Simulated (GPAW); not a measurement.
Write an ASE script for GPAW 26.7.0 that does the following.

- Task: relaxation of cell and atoms
- Functional: r2SCAN
- Potentials or basis: GPAW PAW data sets (gpaw-data 1.2.1)
- Cutoff: 600 eV
- Basis: pw
- k mesh: 9 × 9 × 9
- Occupations: fermi-dirac, width 0.05 eV
- Spin: no spin polarisation
- Maxiter: 150
- Optimizer: BFGS
- Fmax: 0.02 eV/Å
- Max steps: 60
- Convergence: density=1e-05 forces=0.0001

The structure of ZrS lies in POSCAR:

```
ZrS
1.0
    0.0000000000      2.6250000000      2.6250000000
    2.6250000000      0.0000000000      2.6250000000
    2.6250000000      2.6250000000      0.0000000000
Zr S
1 1
Direct
    0.0000000000      0.0000000000      0.0000000000
    0.5000000000      0.5000000000      0.5000000000
```

The input as run:

run.py

```python
from ase.filters import FrechetCellFilter
from ase.io import read, write
from ase.optimize import BFGS
from gpaw import GPAW, PW

atoms = read('POSCAR')

calc = GPAW(mode=PW(600),
            xc='MGGA_X_R2SCAN+MGGA_C_R2SCAN',
            kpts={'size': (9, 9, 9), 'gamma': True},
            occupations={'name': 'fermi-dirac', 'width': 0.05},
            nbands=19,
            convergence={'density': 1e-05, 'forces': 0.0001},
            maxiter=150,
            txt='gpaw.txt')
atoms.calc = calc
opt = BFGS(FrechetCellFilter(atoms), trajectory='relax.traj', logfile='-')
done = opt.run(fmax=0.02, steps=60)
calc.write('gs.gpw')
write('result.traj', atoms)
print('Converged:', done)
print('Cell:', atoms.cell.cellpar().round(4))
print('Volume:', round(atoms.get_volume(), 4))
print(atoms.get_scaled_positions().round(5))
```

Potentials or basis: GPAW PAW data sets (gpaw-data 1.2.1), pw.

Launch:

```console
$ OMP_NUM_THREADS=1 python run.py
```

It gave:

```
Relaxed volume                         : 17.78 Å³/atom
Relaxed cell                           : a = 3.691 Å, b = 3.691 Å, c = 3.691 Å, α = 60.00°, β = 60.00°, γ = 60.00°
Space group after relaxing (to 0.05 Å) : Fm-3m (No. 225)
Energy gained by relaxing              : 1.9 meV/atom
Ionic steps                            : 3
Pressure after relaxing                : 0.0 GPa
Band gap on the k mesh                 : none (metal or under the smearing width)
```

Caveat: the real-space grid changes only in steps as the cell moves; the PAW data sets were made with another functional, which shifts forces and pressure a little.

It took 120 s on 1 thread of Intel(R) Xeon(R) 6975P-C (Granite Rapids) (shared host), peak memory 0.55 GiB.
